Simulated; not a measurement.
A crystal relaxed with r2SCAN in a PAW code has space group Fd-3m:1 (No. 227) and a = 9.192 Å.

```csv
atom,site,x,y,z
Xx,16c,0.6250,0.8750,0.3750
Sn,8b,0.0000,0.0000,0.5000
O,32e,0.3758,0.1242,0.1242
```

With r2SCAN the gap is 0.81 eV and direct, at Γ. HSE06 gives a direct gap of 1.80 eV at Γ. With PBE the gap is 0.29 eV and direct, at Γ. Meshes: r2SCAN 6×6×6, HSE06 4×4×4, PBE 6×6×6. r2SCAN's ε∞ is 4.9 in all directions.

Q: Which element is Xx?
A. Hg
B. Cd
C. Zn
D. Mg

A: B. Xx is Cd: Cd2SnO4 (Fd-3m) from a database structure. Around Cd lie 6 O at 2.31 Å; around Sn lie 4 O at 1.98 Å; around O lie 1 Sn at 1.98 Å and 3 Cd at 2.31 Å.

Calculated for a static, non-magnetic cell.

The runs are scalar-relativistic, without spin-orbit coupling.

The meshes of the hybrids are coarse, so their gaps aren't converged to the digits shown.

For a response run the program warns that the ground state's bands aren't all converged, so ε∞ carries an extra error.

Time and hardware: 7 timed runs behind this (inputs of 14 atoms) took 8.2 s to 1.9 min of wall time each (median 14 s), on one NVIDIA H100 GPU, with 2 threads of AMD EPYC 7R13 (Zen 3). The hosts were shared with other jobs. The program was a development build.
